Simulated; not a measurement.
**RbC₂N₃, one structure, two calculations**

Cell: a structure deposited in the COD, its atoms then relaxed with PBE in this cell.

Space group Pbcm (No. 57); a = 8.5609, b = 6.6171, c = 7.6507 Å.

| site | Wyckoff | site symmetry | x | y | z |
| --- | --- | --- | --- | --- | --- |
| Rb | 4c | 2.. | 0.6821 | 0.2500 | 0.0000 |
| C5 | 4d | ..m | 0.3172 | 0.2693 | 0.2500 |
| C9 | 4d | ..m | 0.0660 | 0.1439 | 0.2500 |
| N13 | 4d | ..m | 0.9286 | 0.1424 | 0.2500 |
| N17 | 4d | ..m | 0.2175 | 0.1217 | 0.2500 |
| N21 | 4d | ..m | 0.4203 | 0.3883 | 0.2500 |

One atom of each set is listed.

First run. Level of theory: DFT, PBE, plane waves and PAW, scalar-relativistic, 420 eV cutoff, Γ-centred 4×4×4 k-points, Fermi–Dirac smearing 0.02 eV.

| site | V_zz (10²¹ V/m²) | η |
| --- | --- | --- |
| Rb | 2.41 | 0.37 |
| C5 | -2.56 | 0.17 |
| C9 | -2.24 | 0.08 |
| N13 | -3.96 | 0.49 |
| N17 | 7.90 | 0.39 |
| N21 | -3.52 | 0.58 |

Second run. The same atoms and settings, except that the cutoff is 300 eV.

Q: Given the first result, estimate the second.

A: 

```tsv
site	V_zz	η	change of V_zz
Rb	2.36	0.36	-0.05
C5	-2.13	0.20	+0.43
C9	-1.83	0.10	+0.41
N13	-3.55	0.51	+0.41
N17	7.60	0.39	-0.30
N21	-3.12	0.62	+0.40
```

The largest change of V_zz is on C5, from -2.56 to -2.13. In per cent, |V_zz| changes by -2 on Rb, -18 to -17 on C, -11 to -4 on N (all sites that start above 0.5).

Without spin–orbit coupling (the program notes it for Rb) the gradients can shift by some per cent, and by up to a factor of two, as the program warns. The database positions were far from equilibrium, so the relaxed structure may not be the compound's real one.

Cost: of two timed runs behind this (inputs of 24 atoms), the shorter took 66 s of wall time and the longer 9.8 min, on one thread of Arm Neoverse V2. Launch command: `dft run input.yaml --threads 1 --pin off --max-ram 3072MiB --backend cpu --events-out ev --progress --plain --runs-dir out`. The hosts were shared, so the times are rough. The program was a development build.
